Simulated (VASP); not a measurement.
# InAs (P6_3mc) in VASP: a series of runs, part 3 of 3

VASP 6.6.1. The steps go on from the part before.

## 5. Relaxation of shape and atoms at fixed volume, r2SCAN (a relaxed cell with its volume scaled by 0.96)

File INCAR:

```
  PREC = Accurate
  ENCUT = 600
  EDIFF = 1E-7
  ISMEAR = 0
  SIGMA = 0.03
  LREAL = F
  LASPH = T
  NELM = 80
  ALGO = Normal
  ISIF = 4
  LWAVE = F
  LCHARG = F
  METAGGA = R2SCAN
  LMIXTAU = T
  IBRION = 2
  NSW = 40
  EDIFFG = -0.01
```

File KPOINTS:

```
regular mesh
0
Gamma
  9 9 5
```

File POSCAR:

```
InAs                                    
1.0
    4.2527733998     -0.0000000000      0.0000000000
   -2.1263867000      3.6830098008      0.0000000000
    0.0000000000     -0.0000000000      6.9902009318
  In              As            
     2     2
Direct
     0.6666666699999979    0.3333333300000021    0.5005696496105575
     0.3333333300000021    0.6666666699999979    0.0005696496105575
     0.6666666699999979    0.3333333300000021    0.8749303503894378
     0.3333333300000021    0.6666666699999979    0.3749303503894378
```

Potentials or basis: VASP PAW PBE potentials, release 64 (In_d, As).

Started as:

```
$ cat potpaw_PBE.64/In_d/POTCAR potpaw_PBE.64/As/POTCAR > POTCAR
$ mpirun -np 1 vasp_std > vasp.out
```

OUTCAR:

```text
PREC = Accurate
   ENCUT = 600
   EDIFF = 1E-7
   ISMEAR = 0
   LREAL = F
   LASPH = T
   NELM = 80
   ISIF = 4
   METAGGA = R2SCAN
   IBRION = 2
   NSW = 40
   EDIFFG = -0.01

 ion  position               nearest neighbor table
   1  0.667  0.333  0.501-   4 2.61   4 2.61   4 2.61   3 2.62
   2  0.333  0.667  0.001-   3 2.61   3 2.61   3 2.61   4 2.62
   3  0.667  0.333  0.875-   2 2.61   2 2.61   2 2.61   1 2.62
   4  0.333  0.667  0.375-   1 2.61   1 2.61   1 2.61   2 2.62

  LATTYP: Found a hexagonal cell.
 ALAT       =     4.2527733998
 C/A-ratio  =     1.6436805526

  Lattice vectors:

 A1 = (   4.2527733998,   0.0000000000,   0.0000000000)
 A2 = (  -2.1263867000,   3.6830098008,   0.0000000000)
 A3 = (   0.0000000000,   0.0000000000,   6.9902009318)

Analysis of symmetry for initial positions (statically):
=====================================================================
 Subroutine PRICEL returns:
 Original cell was already a primitive cell.

 Routine SETGRP: Setting up the symmetry group for a
 hexagonal supercell.

 Subroutine GETGRP returns: Found 12 space group operations
 (whereof  6 operations were pure point group operations)
 out of a pool of 24 trial point group operations.

The static configuration has the point symmetry C_3v.
 The point group associated with its full space group is C_6v.

Analysis of symmetry for dynamics (positions and initial velocities):
=====================================================================
 Subroutine PRICEL returns:
 Original cell was already a primitive cell.

 Routine SETGRP: Setting up the symmetry group for a
 hexagonal supercell.

[... 183 lines left out ...]
      2.12639      1.22767      3.49908         0.000000      0.000000      0.010635
     -0.00000      2.45534      0.00398        -0.000000      0.000000      0.010635
      2.12639      1.22767      6.11594        -0.000000     -0.000000     -0.010635
     -0.00000      2.45534      2.62084         0.000000      0.000000     -0.010635
 -----------------------------------------------------------------------------------
    total drift:                               -0.000010      0.000006     -0.000832

  FREE ENERGIE OF THE ION-ELECTRON SYSTEM (eV)
  ---------------------------------------------------
  free  energy   TOTEN  =       -76.0592344976 eV

  energy  without entropy=      -76.0592344976  energy(sigma->0) =      -76.05923450

--------------------------------------- Ionic step        2  -------------------------------------------

 number of electron      36.0000017 magnetization

 Free energy of the ion-electron system (eV)
  ---------------------------------------------------
  ext. energy  EPLUGINS =         0.00000000
  ---------------------------------------------------
  free energy    TOTEN  =       -76.05924753 eV

  energy without entropy =      -76.05924753  energy(sigma->0) =      -76.05924753

 E-fermi :   4.5672     XC(G=0):  -9.6958

 val. band max:        4.4274946974   @ k =   0.0000   0.0000   0.0000
 cond. band min:       4.7825654382   @ k =   0.0000   0.0000   0.0000
 fundamental gap:      0.3550707408
 Fermi energy:         4.5672219779

 k-point     1 :       0.0000    0.0000    0.0000
  band No.  band energies     occupation
      1     -10.6403      2.00000
      2     -10.4981      2.00000
      3     -10.4923      2.00000
      4     -10.4923      2.00000
      5     -10.4687      2.00000
      6     -10.4687      2.00000
[... 589 lines left out ...]
     21       8.2409      0.00000
     22      10.5030      0.00000

 [... further k-points ...]

------------------------ aborting loop because EDIFF is reached ----------------------------------------

  FORCE on cell =-STRESS in cart. coord.  units (eV):
  Direction    XX          YY          ZZ          XY          YZ          ZX
  --------------------------------------------------------------------------------------
  -------------------------------------------------------------------------------------
  Total        1.7426883      1.7426883      1.7729444     -0.0000000      0.0000000      0.0000000
  in kB       25.5014878     25.5014878     25.9442386     -0.0000000      0.0000000      0.0000000
  external PRESSURE =      25.6490714 kB  Pullay stress =       0.0000000 kB

 VOLUME and BASIS-vectors are now :
 -----------------------------------------------------------------------------
  energy-cutoff  :      600.00
  volume of cell :      109.49
      direct lattice vectors                 reciprocal lattice vectors
     4.252780090 -0.000000000  0.000000000     0.235140303  0.135758317 -0.000000000
    -2.126390045  3.683015594  0.000000000     0.000000000  0.271516635 -0.000000000
     0.000000000  0.000000000  6.990178940    -0.000000000 -0.000000000  0.143057854

 POSITION                                       TOTAL-FORCE (eV/Angst)
 -----------------------------------------------------------------------------------
      2.12639      1.22767      3.49958        -0.000000      0.000000      0.002108
     -0.00000      2.45534      0.00450         0.000000      0.000000      0.002108
      2.12639      1.22767      6.11541         0.000000     -0.000000     -0.002108
     -0.00000      2.45534      2.62032        -0.000000     -0.000000     -0.002108
 -----------------------------------------------------------------------------------
    total drift:                               -0.000010      0.000006      0.000233

  FREE ENERGIE OF THE ION-ELECTRON SYSTEM (eV)
  ---------------------------------------------------
  free  energy   TOTEN  =       -76.0592475310 eV

  energy  without entropy=      -76.0592475310  energy(sigma->0) =      -76.05924753

 reached required accuracy - stopping structural energy minimisation
```

OSZICAR:

```text
N       E                     dE             d eps       ncg     rms          rms(c)
DAV:   1     0.259732204174E+03    0.25973E+03   -0.18997E+04  1584   0.210E+03
DAV:   2    -0.491438340496E+02   -0.30888E+03   -0.30374E+03  1596   0.459E+02
DAV:   3    -0.815719084894E+02   -0.32428E+02   -0.32041E+02  2002   0.162E+02
[... 21 lines left out ...]
   1 F= -.76059234E+02 E0= -.76059234E+02  d E =-.760592E+02
       N       E                     dE             d eps       ncg     rms          rms(c)
DAV:   1    -0.760592310970E+02    0.33909E-05   -0.32093E-03  1728   0.348E-01    0.214E-02
DAV:   2    -0.760592465307E+02   -0.15434E-04   -0.10028E-04  2184   0.872E-02    0.398E-03
DAV:   3    -0.760592474531E+02   -0.92235E-06   -0.44828E-06  2048   0.191E-02    0.454E-03
DAV:   4    -0.760592475310E+02   -0.77951E-07   -0.31169E-07  1518   0.560E-03
   2 F= -.76059248E+02 E0= -.76059248E+02  d E =-.130334E-04
```

Run time: 4.7 min. Hardware: 1 thread of Intel Xeon 6975P-C (Granite Rapids), shared host; peak memory 0.34 GiB.

Results:

| Quantity | Value |
| --- | --- |
| Free energy | -76.0592 eV |
| Energy gained by relaxing | 0.0 meV/atom |
| Ionic steps | 2 |
| Pressure after relaxing | 2.6 GPa |
| Band gap on the k mesh | 0.36 eV, direct |

Forces in eV/Å, atoms in the order of the input:
```
In   0.000  0.000  0.002
In   0.000  0.000  0.002
As   0.000  0.000 -0.002
As   0.000  0.000 -0.002
```

Final structure:
```
In As
1.0
     4.25278    0.00000    0.00000
    -2.12639    3.68302    0.00000
     0.00000    0.00000    6.99018
In As
2 2
Direct
  0.66667 0.33333 0.50064
  0.33333 0.66667 0.00064
  0.66667 0.33333 0.87486
  0.33333 0.66667 0.37486
```

Levels at points of the mesh, in eV from the valence-band top:
```
           k point  band 16  band 17  band 18  band 19  band 20  band 21
(0.00, 0.00, 0.00)    -0.13     0.00     0.00     0.36     1.12     4.11
```

Caveat: the PAW data sets were made with another functional, which shifts forces and pressure a little; spin-orbit coupling is left out, which moves the levels of the heavy elements.

## 6. Relaxation of shape and atoms at fixed volume, r2SCAN (a relaxed cell with its volume scaled by 0.98)

INCAR is that of step 5.

KPOINTS is that of step 5.

Changes to POSCAR since step 5:

```diff
@@ -2,5 +2,5 @@
 1.0
-    4.2527733998     -0.0000000000      0.0000000000
-   -2.1263867000      3.6830098008      0.0000000000
-    0.0000000000     -0.0000000000      6.9902009318
+    4.2821037984     -0.0000000000      0.0000000000
+   -2.1410518992      3.7084106710      0.0000000000
+    0.0000000000     -0.0000000000      7.0384107376
   In              As
```

Potentials or basis: VASP PAW PBE potentials, release 64 (In_d, As).

Started as:

```
$ cat potpaw_PBE.64/In_d/POTCAR potpaw_PBE.64/As/POTCAR > POTCAR
$ mpirun -np 1 vasp_std > vasp.out
```

OUTCAR:

```text
PREC = Accurate
   ENCUT = 600
   EDIFF = 1E-7
   ISMEAR = 0
   LREAL = F
   LASPH = T
   NELM = 80
   ISIF = 4
   METAGGA = R2SCAN
   IBRION = 2
   NSW = 40
   EDIFFG = -0.01

 ion  position               nearest neighbor table
   1  0.667  0.333  0.501-   4 2.63   4 2.63   4 2.63   3 2.63
   2  0.333  0.667  0.001-   3 2.63   3 2.63   3 2.63   4 2.63
   3  0.667  0.333  0.875-   2 2.63   2 2.63   2 2.63   1 2.63
   4  0.333  0.667  0.375-   1 2.63   1 2.63   1 2.63   2 2.63
[... 806 lines left out ...]
  Direction    XX          YY          ZZ          XY          YZ          ZX
  --------------------------------------------------------------------------------------
  -------------------------------------------------------------------------------------
  Total        0.8369343      0.8369343      0.8322663      0.0000000      0.0000000      0.0000000
  in kB       11.9972674     11.9972674     11.9303529      0.0000000      0.0000000      0.0000000
  external PRESSURE =      11.9749626 kB  Pullay stress =       0.0000000 kB

 VOLUME and BASIS-vectors are now :
 -----------------------------------------------------------------------------
  energy-cutoff  :      600.00
  volume of cell :      111.77
      direct lattice vectors                 reciprocal lattice vectors
     4.282103798  0.000000000  0.000000000     0.233530070  0.134828649  0.000000000
    -2.141051899  3.708410671  0.000000000     0.000000000  0.269657298  0.000000000
     0.000000000  0.000000000  7.038410738     0.000000000  0.000000000  0.142077528

 POSITION                                       TOTAL-FORCE (eV/Angst)
 -----------------------------------------------------------------------------------
      2.14105      1.23614      3.52321         0.000000      0.000000      0.004726
     -0.00000      2.47227      0.00401        -0.000000     -0.000000      0.004726
      2.14105      1.23614      6.15812        -0.000000     -0.000000     -0.004726
     -0.00000      2.47227      2.63891         0.000000      0.000000     -0.004726
 -----------------------------------------------------------------------------------
    total drift:                               -0.000010      0.000006     -0.000750

  FREE ENERGIE OF THE ION-ELECTRON SYSTEM (eV)
  ---------------------------------------------------
  free  energy   TOTEN  =       -76.0861255867 eV

  energy  without entropy=      -76.0861255867  energy(sigma->0) =      -76.08612559

 reached required accuracy - stopping structural energy minimisation
```

Run time: 3.8 min. Hardware: 1 thread of Intel Xeon 6975P-C (Granite Rapids), shared host; peak memory 0.34 GiB.

What came out:

- Free energy: -76.0861 eV
- Pressure after relaxing: 1.2 GPa
- Largest force after relaxing: 0.005 eV/Å
- Band gap on the k mesh: 0.24 eV, direct

Forces in eV/Å, atoms in the order of the input:
```
In   0.000  0.000  0.005
In   0.000  0.000  0.005
As   0.000  0.000 -0.005
As   0.000  0.000 -0.005
```

Final structure:
```
In As
1.0
     4.28210    0.00000    0.00000
    -2.14105    3.70841    0.00000
     0.00000    0.00000    7.03841
In As
2 2
Direct
  0.66667 0.33333 0.50057
  0.33333 0.66667 0.00057
  0.66667 0.33333 0.87493
  0.33333 0.66667 0.37493
```

Caveat: the relaxation stopped at its first step, so nothing moved; the PAW data sets were made with another functional, which shifts forces and pressure a little; spin-orbit coupling is left out, which moves the levels of the heavy elements.

## 7. Overview

```tsv
task	cell	gap on the mesh (eV)	pressure (GPa)
relaxation of cell and atoms	relaxed	0.13	0.0
relaxation of shape and atoms at fixed volume	atoms relaxed at fixed volume from: a relaxed cell with its volume scaled by 0.94	0.47	4.1
relaxation of shape and atoms at fixed volume	atoms relaxed at fixed volume from: a relaxed cell with its volume scaled by 0.96	0.36	2.6
relaxation of shape and atoms at fixed volume	atoms relaxed at fixed volume from: a relaxed cell with its volume scaled by 0.98	0.24	1.2
```

Alike in all rows: level r2SCAN; potentials or basis VASP PAW PBE potentials, release 64 (In_d, As); no spin polarisation; k mesh 9 × 9 × 5; cutoff (eV) 600; smearing gaussian 0.03 eV.

Caveats: the PAW data sets were made with another functional, which shifts forces and pressure a little; spin-orbit coupling is left out, which moves the levels of the heavy elements; the relaxation stopped at its first step, so nothing moved (some runs).

Total energies depend on the potentials used, so only differences within one code and one set of settings carry meaning.
